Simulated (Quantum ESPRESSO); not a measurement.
# MnI2 (P-3m1) in Quantum ESPRESSO: band structure with PBEsol

Aim: the band structure of MnI2 with PBEsol.

All numbers are computed with Quantum ESPRESSO 7.5; they aren't measurements. Logs are shortened: lines on timing, memory, paths and dates and some standing lists are left out, and cuts for length are marked.

## Step 1: The structure

It takes space group P-3m1 (No. 164, trigonal). The conventional cell has a = 4.160 Å, b = 4.160 Å, c = 6.820 Å, α = 90.00°, β = 90.00°, γ = 120.00°. I (site symmetry 3m) has 3 Mn at 2.95 Å as nearest neighbours. Around Mn (site symmetry -3m) lie 6 I at 2.95 Å.

## Step 2: Band structure, PBEsol, collinear spin, ferromagnetic start

pw.in reads:

```
&CONTROL
  calculation = 'scf'
  prefix = 'pwscf'
  outdir = './tmp'
  pseudo_dir = './pseudo'
  tprnfor = .true.
  tstress = .true.
  disk_io = 'low'
/
&SYSTEM
  ibrav = 0
  celldm(1) = 8
  nat = 3
  ntyp = 2
  ecutwfc = 45
  ecutrho = 360
  nbnd = 25
  occupations = 'smearing'
  smearing = 'fd'
  degauss = 0.00367493
  nspin = 2
  starting_magnetization(1) = 0
  starting_magnetization(2) = 0.2667
/
&ELECTRONS
  conv_thr = 6d-10
  electron_maxstep = 120
  mixing_beta = 0.3
/
ATOMIC_SPECIES
I    126.9045 i_pbesol_v1.uspp.F.UPF
Mn    54.9380 mn_pbesol_v1.5.uspp.F.UPF
CELL_PARAMETERS alat
  0.9826575848054   0.0000000000000   0.0000000000000
 -0.4913287924027   0.8510064316527   0.0000000000000
  0.0000000000000   0.0000000000000   1.6109915212435
ATOMIC_POSITIONS crystal
I      0.6666666667    0.3333333333    0.7500000000
I      0.3333333333    0.6666666667    0.2500000000
Mn     0.0000000000    0.0000000000    0.0000000000
K_POINTS automatic
7 7 4 0 0 0
```

bands.in reads:

```
&CONTROL
  calculation = 'bands'
  prefix = 'pwscf'
  outdir = './tmp'
  pseudo_dir = './pseudo'
  disk_io = 'low'
  verbosity = 'high'
/
&SYSTEM
  ibrav = 0
  celldm(1) = 8
  nat = 3
  ntyp = 2
  ecutwfc = 45
  ecutrho = 360
  nbnd = 25
  occupations = 'smearing'
  smearing = 'fd'
  degauss = 0.00367493
  nspin = 2
  starting_magnetization(1) = 0
  starting_magnetization(2) = 0.2667
/
&ELECTRONS
  conv_thr = 1d-08
  electron_maxstep = 120
  mixing_beta = 0.3
  diago_full_acc = .true.
  startingwfc = 'random'
/
ATOMIC_SPECIES
I    126.9045 i_pbesol_v1.uspp.F.UPF
Mn    54.9380 mn_pbesol_v1.5.uspp.F.UPF
CELL_PARAMETERS alat
  0.9826575848054   0.0000000000000   0.0000000000000
 -0.4913287924027   0.8510064316527   0.0000000000000
  0.0000000000000   0.0000000000000   1.6109915212435
ATOMIC_POSITIONS crystal
I      0.6666666667    0.3333333333    0.7500000000
I      0.3333333333    0.6666666667    0.2500000000
Mn     0.0000000000    0.0000000000    0.0000000000
K_POINTS crystal
60
 0.0000000000  0.0000000000  0.0000000000 1
 0.0625000000  0.0000000000  0.0000000000 1
 0.1250000000  0.0000000000  0.0000000000 1
 0.1875000000  0.0000000000  0.0000000000 1
 0.2500000000  0.0000000000  0.0000000000 1
 0.3125000000  0.0000000000  0.0000000000 1
 0.3750000000  0.0000000000  0.0000000000 1
 0.4375000000  0.0000000000  0.0000000000 1
 0.5000000000  0.0000000000  0.0000000000 1
 0.4583333333  0.0833333333  0.0000000000 1
 0.4166666667  0.1666666667  0.0000000000 1
 0.3750000000  0.2500000000  0.0000000000 1
 0.3333333333  0.3333333333  0.0000000000 1
 0.2962962963  0.2962962963  0.0000000000 1
 0.2592592593  0.2592592593  0.0000000000 1
 0.2222222222  0.2222222222  0.0000000000 1
 0.1851851852  0.1851851852  0.0000000000 1
 0.1481481481  0.1481481481  0.0000000000 1
 0.1111111111  0.1111111111  0.0000000000 1
 0.0740740741  0.0740740741  0.0000000000 1
 0.0370370370  0.0370370370  0.0000000000 1
 0.0000000000  0.0000000000  0.0000000000 1
 0.0000000000  0.0000000000  0.1250000000 1
 0.0000000000  0.0000000000  0.2500000000 1
 0.0000000000  0.0000000000  0.3750000000 1
 0.0000000000  0.0000000000  0.5000000000 1
 0.0625000000  0.0000000000  0.5000000000 1
 0.1250000000  0.0000000000  0.5000000000 1
 0.1875000000  0.0000000000  0.5000000000 1
 0.2500000000  0.0000000000  0.5000000000 1
 0.3125000000  0.0000000000  0.5000000000 1
 0.3750000000  0.0000000000  0.5000000000 1
 0.4375000000  0.0000000000  0.5000000000 1
 0.5000000000  0.0000000000  0.5000000000 1
 0.4666666667  0.0666666667  0.5000000000 1
 0.4333333333  0.1333333333  0.5000000000 1
 0.4000000000  0.2000000000  0.5000000000 1
 0.3666666667  0.2666666667  0.5000000000 1
 0.3333333333  0.3333333333  0.5000000000 1
 0.3000000000  0.3000000000  0.5000000000 1
 0.2666666667  0.2666666667  0.5000000000 1
 0.2333333333  0.2333333333  0.5000000000 1
 0.2000000000  0.2000000000  0.5000000000 1
 0.1666666667  0.1666666667  0.5000000000 1
 0.1333333333  0.1333333333  0.5000000000 1
 0.1000000000  0.1000000000  0.5000000000 1
 0.0666666667  0.0666666667  0.5000000000 1
 0.0333333333  0.0333333333  0.5000000000 1
 0.0000000000  0.0000000000  0.5000000000 1
 0.5000000000  0.0000000000  0.5000000000 1
 0.5000000000  0.0000000000  0.4000000000 1
 0.5000000000  0.0000000000  0.3000000000 1
 0.5000000000  0.0000000000  0.2000000000 1
 0.5000000000  0.0000000000  0.1000000000 1
 0.5000000000  0.0000000000  0.0000000000 1
 0.3333333333  0.3333333333  0.0000000000 1
 0.3333333333  0.3333333333  0.1250000000 1
 0.3333333333  0.3333333333  0.2500000000 1
 0.3333333333  0.3333333333  0.3750000000 1
 0.3333333333  0.3333333333  0.5000000000 1
```

Potentials or basis: GBRV 1.5 PBEsol.

Launch:

```sh
OMP_NUM_THREADS=1 mpirun -n 2 pw.x -nk 2 -in pw.in > pw.out
OMP_NUM_THREADS=1 mpirun -n 2 pw.x -nk 2 -in bands.in > bands.out
```

pw.out:

```text
This program is part of the open-source Quantum ESPRESSO suite
     for quantum simulation of materials; please cite
         "P. Giannozzi et al., J. Phys.:Condens. Matter 21 395502 (2009);
         "P. Giannozzi et al., J. Phys.:Condens. Matter 29 465901 (2017);
         "P. Giannozzi et al., J. Chem. Phys. 152 154105 (2020);
     in publications or presentations arising from this work. More details at

     Message from routine setup:
     using ibrav=0 with symmetry is DISCOURAGED, use correct ibrav instead

     K-points division:     npool     =       2
     Subspace diagonalization in iterative solution of the eigenvalue problem:
     a serial algorithm will be used

     G-vector sticks info
     --------------------
     sticks:   dense  smooth     PW     G-vecs:    dense   smooth      PW
     Sum        1531     769    223                79643    28195    4391

     Using Slab Decomposition

     bravais-lattice index     =            0
     lattice parameter (alat)  =       8.0000  a.u.
     unit-cell volume          =     689.7604 (a.u.)^3
     number of atoms/cell      =            3
     number of atomic types    =            2
     number of electrons       =        29.00
     number of Kohn-Sham states=           25
     kinetic-energy cutoff     =      45.0000  Ry
     charge density cutoff     =     360.0000  Ry
     scf convergence threshold =      6.0E-10
     mixing beta               =       0.3000
     number of iterations used =            8  plain     mixing
     Exchange-correlation= SLA  PW   PSX  PSC
                           (   1   4  10   8   0   0   0)

     celldm(1)=   8.000000  celldm(2)=   0.000000  celldm(3)=   0.000000
     celldm(4)=   0.000000  celldm(5)=   0.000000  celldm(6)=   0.000000

     crystal axes: (cart. coord. in units of alat)
               a(1) = (   0.982658   0.000000   0.000000 )
               a(2) = (  -0.491329   0.851006   0.000000 )
               a(3) = (   0.000000   0.000000   1.610992 )

     reciprocal axes: (cart. coord. in units 2 pi/alat)
               b(1) = (  1.017648  0.587540 -0.000000 )
               b(2) = (  0.000000  1.175079  0.000000 )
               b(3) = (  0.000000 -0.000000  0.620736 )

     PseudoPot. # 1 for I  read from file:
     i_pbesol_v1.uspp.F.UPF
     Pseudo is Ultrasoft + core correction, Zval =  7.0
     Generated by new atomic code, or converted to UPF format
     Using radial grid of  893 points,  6 beta functions with:
                l(1) =   0
                l(2) =   0
                l(3) =   1
                l(4) =   1
                l(5) =   2
                l(6) =   2
     Q(r) pseudized with  8 coefficients,  rinner =    1.500   1.500   1.500
                                                       1.500   1.500

     PseudoPot. # 2 for Mn read from file:
     mn_pbesol_v1.5.uspp.F.UPF
     Pseudo is Ultrasoft + core correction, Zval = 15.0
     Generated by new atomic code, or converted to UPF format
     Using radial grid of  859 points,  6 beta functions with:
                l(1) =   0
                l(2) =   0
                l(3) =   1
                l(4) =   1
                l(5) =   2
                l(6) =   2
     Q(r) pseudized with  8 coefficients,  rinner =    0.950   0.950   0.950
                                                       0.950   0.950

     atomic species   valence    mass     pseudopotential
     I                 7.00   126.90450     I ( 1.00)
     Mn               15.00    54.93800     Mn( 1.00)

     Starting magnetic structure
     atomic species   magnetization
     I               0.000
     Mn              0.267

     12 Sym. Ops., with inversion, found

   Cartesian axes

     site n.     atom                  positions (alat units)
         1        I      tau(   1) = (   0.4913288   0.2836688   1.2082436  )
         2        I      tau(   2) = (  -0.0000000   0.5673376   0.4027479  )
         3        Mn     tau(   3) = (   0.0000000   0.0000000   0.0000000  )

     number of k points=    28  Fermi-Dirac smearing, width (Ry)=  0.0037
                       cart. coord. in units 2pi/alat
        k(    1) = (   0.0000000   0.0000000   0.0000000), wk =   0.0051020
        k(    2) = (   0.0000000   0.0000000   0.1551839), wk =   0.0102041
        k(    3) = (   0.0000000   0.0000000  -0.3103679), wk =   0.0051020
        k(    4) = (   0.0000000   0.1678685   0.0000000), wk =   0.0306122
        k(    5) = (   0.0000000   0.1678685   0.1551839), wk =   0.0306122
        k(    6) = (   0.0000000   0.1678685  -0.3103679), wk =   0.0306122
[... 20 lines left out ...]
        k(   27) = (   0.0000000   0.5036054  -0.1551839), wk =   0.0306122
        k(   28) = (  -0.1453784   0.4196712  -0.1551839), wk =   0.0612245

     Dense  grid:    79643 G-vectors     FFT dimensions: (  48,  48,  80)

     Smooth grid:    28195 G-vectors     FFT dimensions: (  36,  36,  60)

     Check: negative core charge=   -0.000004
     Generating pointlists ...
     new r_m :   0.2870 (alat units)  2.2960 (a.u.) for type    1
     new r_m :   0.2870 (alat units)  2.2960 (a.u.) for type    2

     Initial potential from superposition of free atoms

     starting charge      28.4997, renormalised to      29.0000
     Starting wfcs are   21 randomized atomic wfcs +    4 random wfcs

     Self-consistent Calculation

     iteration #  1     ecut=    45.00 Ry     beta= 0.30
     Davidson diagonalization with overlap
     ethr =  1.00E-02,  avg # of iterations =  5.4

     Threshold (ethr) on eigenvalues was too large:
     Diagonalizing with lowered threshold

     Davidson diagonalization with overlap
     ethr =  6.32E-04,  avg # of iterations =  1.6

     total energy              =    -341.35686167 Ry
     estimated scf accuracy    <       0.20487619 Ry

     total magnetization       =     5.00 Bohr mag/cell
     absolute magnetization    =     5.00 Bohr mag/cell

     iteration #  2     ecut=    45.00 Ry     beta= 0.30
     Davidson diagonalization with overlap
     ethr =  7.06E-04,  avg # of iterations =  2.1
[... 101 lines left out ...]
     iteration # 11     ecut=    45.00 Ry     beta= 0.30
     Davidson diagonalization with overlap
     ethr =  3.47E-11,  avg # of iterations =  1.5

     negative rho (up, down):  0.000E+00 3.491E-04

     Magnetic moment per site  (integrated on atomic sphere of radius R)
     atom   1 (R=0.287)  charge=  4.7076  magn=  0.0965
     atom   2 (R=0.287)  charge=  4.7076  magn=  0.0965
     atom   3 (R=0.287)  charge= 13.5872  magn=  4.4918

     End of self-consistent calculation

 ------ SPIN UP ------------

          k = 0.0000 0.0000 0.0000 (  3513 PWs)   bands (ev):

   -76.5086 -45.3693 -45.3693 -45.3601  -8.1733  -7.4516   0.0712   1.4250
     1.4250   2.1579   2.1579   2.3628   3.8996   3.8996   3.9642   4.6183
     4.6183   7.3182   8.6600  10.7889  10.7889  12.5821  13.4510  13.4510
    13.7271

          k = 0.0000 0.0000 0.1552 (  3532 PWs)   bands (ev):

   -76.5086 -45.3693 -45.3693 -45.3601  -8.0975  -7.5547   0.3788   1.4332
     1.4332   2.1573   2.1573   2.3616   3.2662   3.8258   3.8258   4.7002
     4.7002   7.9747   8.7319  10.6773  10.6773  12.3256  12.9841  13.0405
    13.0405
[... 169 lines left out ...]
          k = 0.0000 0.5036-0.1552 (  3502 PWs)   bands (ev):

   -76.5086 -45.3703 -45.3696 -45.3600  -7.4692  -7.3314   0.1974   0.9203
     1.4767   1.5389   2.0884   2.2409   2.3133   2.5016   2.7901   4.4432
     4.5082   7.5091   9.1698  10.2943  10.6965  11.2181  13.2459  14.5844
    15.4106

          k =-0.1454 0.4197-0.1552 (  3511 PWs)   bands (ev):

   -76.5086 -45.3701 -45.3696 -45.3600  -7.5490  -7.3281   0.5478   0.8935
     1.4324   1.5985   1.7897   2.2248   2.3359   2.6261   2.9313   4.1203
     4.4897   8.1644   9.5602  10.7033  10.8144  11.2632  12.6018  13.7077
    14.4395

 ------ SPIN DOWN ----------

          k = 0.0000 0.0000 0.0000 (  3513 PWs)   bands (ev):

   -71.5664 -40.5331 -40.5331 -40.5217  -8.0344  -7.3478   0.5187   3.0716
     3.0716   4.0374   4.0374   4.0894   6.2133   6.2133   6.2744   7.0742
     7.0742   8.0675   9.0596  11.5311  11.5311  13.2895  14.0848  14.0848
    14.3941

          k = 0.0000 0.0000 0.1552 (  3532 PWs)   bands (ev):

   -71.5664 -40.5331 -40.5331 -40.5217  -7.9591  -7.4483   0.8656   3.1111
     3.1111   3.3645   3.9702   3.9702   6.2106   6.2106   6.2955   7.1329
     7.1329   8.7449   9.1928  11.4242  11.4242  12.8225  13.4525  13.5968
    13.5968
[... 169 lines left out ...]
          k = 0.0000 0.5036-0.1552 (  3502 PWs)   bands (ev):

   -71.5663 -40.5346 -40.5335 -40.5214  -7.3628  -7.2150   0.6939   1.1638
     2.4282   2.8914   2.9420   3.0434   5.9219   6.5754   6.6277   7.1512
     7.3183   8.4474   9.7478  10.7913  11.3826  11.8915  13.5080  14.8929
    15.8582

          k =-0.1454 0.4197-0.1552 (  3511 PWs)   bands (ev):

   -71.5663 -40.5343 -40.5336 -40.5215  -7.4358  -7.2161   1.0688   1.2514
     2.3688   2.4998   2.8589   3.1850   6.2111   6.4745   6.6116   6.9584
     7.2498   9.1752  10.1104  11.2151  11.4122  11.8655  12.9026  14.0092
    14.8669

     the Fermi energy is     5.3110 ev

!    total energy              =    -341.40993690 Ry
     estimated scf accuracy    <          3.1E-10 Ry
     smearing contrib. (-TS)   =      -0.00000007 Ry
     internal energy E=F+TS    =    -341.40993683 Ry

     The total energy is F=E-TS. E is the sum of the following terms:
     one-electron contribution =    -204.96234706 Ry
     hartree contribution      =     110.55026386 Ry
     xc contribution           =    -122.16255730 Ry
     ewald contribution        =    -124.83529634 Ry

     total magnetization       =     5.00 Bohr mag/cell
     absolute magnetization    =     5.00 Bohr mag/cell

     convergence has been achieved in  11 iterations

     negative rho (up, down):  0.000E+00 3.491E-04

     Forces acting on atoms (cartesian axes, Ry/au):

     atom    1 type  1   force =     0.00000000    0.00000000    0.02055249
     atom    2 type  1   force =    -0.00000000    0.00000000   -0.02055249
     atom    3 type  2   force =     0.00000000   -0.00000000    0.00000000

     Total force =     0.029066     Total SCF correction =     0.000037

     Computing stress (Cartesian axis) and pressure

     negative rho (up, down):  0.000E+00 3.491E-04
          total   stress  (Ry/bohr**3)                   (kbar)     P=      -25.12
  -0.00017157  -0.00000000   0.00000000          -25.24       -0.00        0.00
   0.00000000  -0.00017157   0.00000000            0.00      -25.24        0.00
   0.00000000   0.00000000  -0.00016921            0.00        0.00      -24.89

=------------------------------------------------------------------------------=
   JOB DONE.
=------------------------------------------------------------------------------=
```

Wall time 2.9 min (2 MPI ranks of Arm Neoverse V2, shared host); peak memory 0.5 GiB.

What came out:

```yaml
Free_energy: -4645.1188 eV
Pressure: -2.5 GPa
Largest_force: 0.528 eV/Å
Band_gap_on_the_k_mesh: 1.14 eV, indirect (least direct gap 1.29 eV)
Band_gap_along_the_path: 1.13 eV, indirect (least direct gap 1.27 eV)
Net_moment: 5.00 μB per cell
Absolute_moment: 5.00 μB per cell
Site_moments: I +0.10; Mn +4.49 μB
Valence_electrons_inside_the_program's_atomic_spheres: I 4.71; Mn 13.59
```

Forces on the atoms (eV/Å):
```
I    0.000  0.000  0.528
I    0.000  0.000 -0.528
Mn   0.000  0.000  0.000
```

Levels at the corners of the path, in eV from the valence-band top:
Spin up:
| point | band 13 | band 14 | band 15 | band 16 | band 17 | band 18 | band 19 | band 20 | band 21 | band 22 |
| --- | --- | --- | --- | --- | --- | --- | --- | --- | --- | --- |
| Γ | -0.87 | -0.87 | -0.81 | -0.15 | -0.15 | 2.55 | 3.89 | 6.02 | 6.02 | 7.81 |
| M | -2.46 | -2.31 | -2.17 | -0.65 | -0.14 | 2.86 | 4.40 | 5.23 | 6.07 | 7.09 |
| K | -2.47 | -2.01 | -2.01 | -1.06 | -1.06 | 2.78 | 6.52 | 6.52 | 6.96 | 7.62 |
| Γ | -0.87 | -0.87 | -0.81 | -0.15 | -0.15 | 2.55 | 3.89 | 6.02 | 6.02 | 7.81 |
| A | -2.23 | -1.01 | -1.01 | 0.00 | 0.00 | 3.86 | 3.98 | 5.80 | 5.80 | 7.25 |
| L | -2.33 | -1.94 | -1.92 | -0.45 | -0.43 | 2.52 | 4.20 | 5.16 | 5.97 | 6.96 |
| H | -2.47 | -2.21 | -2.21 | -0.35 | -0.35 | 3.78 | 4.87 | 4.87 | 6.41 | 7.42 |
| A | -2.23 | -1.01 | -1.01 | 0.00 | 0.00 | 3.86 | 3.98 | 5.80 | 5.80 | 7.25 |
| L | -2.33 | -1.94 | -1.92 | -0.45 | -0.43 | 2.52 | 4.20 | 5.16 | 5.97 | 6.96 |
| M | -2.46 | -2.31 | -2.17 | -0.65 | -0.14 | 2.86 | 4.40 | 5.23 | 6.07 | 7.09 |
| K | -2.47 | -2.01 | -2.01 | -1.06 | -1.06 | 2.78 | 6.52 | 6.52 | 6.96 | 7.62 |
| H | -2.47 | -2.21 | -2.21 | -0.35 | -0.35 | 3.78 | 4.87 | 4.87 | 6.41 | 7.42 |
Spin down:
```tsv
point	band 10	band 11	band 12	band 13	band 14	band 15
Γ	-0.73	-0.73	-0.68	1.44	1.44	1.50
M	-2.03	-1.98	-1.67	1.13	1.81	1.84
K	-2.47	-2.24	-2.24	1.62	1.82	1.82
Γ	-0.73	-0.73	-0.68	1.44	1.44	1.50
A	-1.61	-0.87	-0.87	1.44	1.44	1.53
L	-1.90	-1.74	-1.74	1.14	1.80	1.85
H	-2.88	-1.66	-1.66	1.65	1.75	1.75
A	-1.61	-0.87	-0.87	1.44	1.44	1.53
L	-1.90	-1.74	-1.74	1.14	1.80	1.85
M	-2.03	-1.98	-1.67	1.13	1.81	1.84
K	-2.47	-2.24	-2.24	1.62	1.82	1.82
H	-2.88	-1.66	-1.66	1.65	1.75	1.75
```

Caveat: spin-orbit coupling is left out, which moves the levels of the heavy elements; the cell's inner coordinates are idealised or old, which leaves forces on the atoms; this functional lacks dispersion, which binds the layers, so the pressure and a relaxed spacing across them are unreliable.
